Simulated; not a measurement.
Crystal: Pa.

```
CELL_PARAMETERS angstrom
-1.96250 1.96250 1.61900
1.96250 -1.96250 1.61900
1.96250 1.96250 -1.61900
ATOMIC_POSITIONS crystal
Pa 0.00000 0.00000 0.00000
```

Base run:

| Property | Result |
| --- | --- |
| Program | unnamed code |
| Functional | RPBE |
| Potentials or basis | built-in PAW |
| Cutoff | 420 eV (not typed: the program's choice for these potentials) |
| k mesh | 11 × 11 × 11 |
| Occupations | gaussian, width 0.05 eV |
| Spin | no spin polarisation |

Its results: band gap on the k mesh none (metal or under the smearing width); pressure 1.0 GPa.

Problem. The run is repeated on the same cell with these changes: functional from RPBE to LDA; occupations from gaussian, width 0.05 eV to gaussian, width 0.1 eV. What comes out?

Solution. Band gap on the k mesh none (metal or under the smearing width); pressure -8.1 GPa.

Caveats: spin-orbit coupling is left out, which moves the levels of the heavy elements; the PAW data sets come from PBE, with cores solved anew for the run's functional, which leaves a small shift of forces and pressure.

Wall time of the runs: LDA single point, 1.5 s; RPBE single point, 2 s. They ran on 2 threads of Arm Neoverse V1. This isn't a like-for-like benchmark. The hosts were shared with other jobs. The program was a development build.
